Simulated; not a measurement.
SnTe:

```
Te Sn
1.0
     0.00000    3.15085    3.15085
     3.15085    0.00000    3.15085
     3.15085    3.15085    0.00000
Te Sn
1 1
Direct
  0.50000 0.50000 0.50000
  0.00000 0.00000 0.00000
```

- Program: an electronic-structure code
- Task: relaxation of cell and atoms
- Functional: RPBE
- Dispersion: D3(BJ)
- Potentials or basis: all-electron LAPW, scalar-relativistic
- Basis error allowed: 0.001 eV/atom
- k mesh: 7 × 7 × 7
- Occupations: fermi-dirac, width 0.05 eV
- Spin: no spin polarisation

At the start: volume 31.28 Å³/atom.

How do energy, volume and symmetry change on relaxing?

Over 6 steps the energy falls by 237.5 meV/atom and the volume is 25.31 Å³/atom (-19.1 %); space group Fm-3m (No. 225, to 0.05 Å).

The path:
```csv
step,energy change (eV),largest force (eV/Å),volume (Å³)
1,0.0000,0.0000,62.56
2,-0.4291,0.0000,53.85
3,-0.4626,0.0000,49.00
4,-0.4751,0.0000,50.65
5,-0.4751,0.0000,50.61
6,-0.4751,0.0000,50.61
```

Final structure:
```xyz
2
Lattice="0.0000 2.9359 2.9359 2.9359 0.0000 2.9359 2.9359 2.9359 0.0000" Properties=species:S:1:pos:R:3 pbc="T T T"
Te    2.9359    2.9359    2.9359
Sn    0.0000    0.0000    0.0000
```

Caveat: the volume moved by over 15 %; the volume moved by -19 % from the deposited cell, more than functionals usually miss.

Run time: the RPBE+D3(BJ) cell relaxation behind this (2 atoms in its input) took 27 s (wall time) on one thread of Arm Neoverse V1, with a peak memory of 0.29 GiB. The command was `dft run input.yaml --threads 1 --pin off --max-ram 3072MiB --backend cpu --events-out ev --progress --plain --runs-dir out`. The host was shared, and the program was a development build.
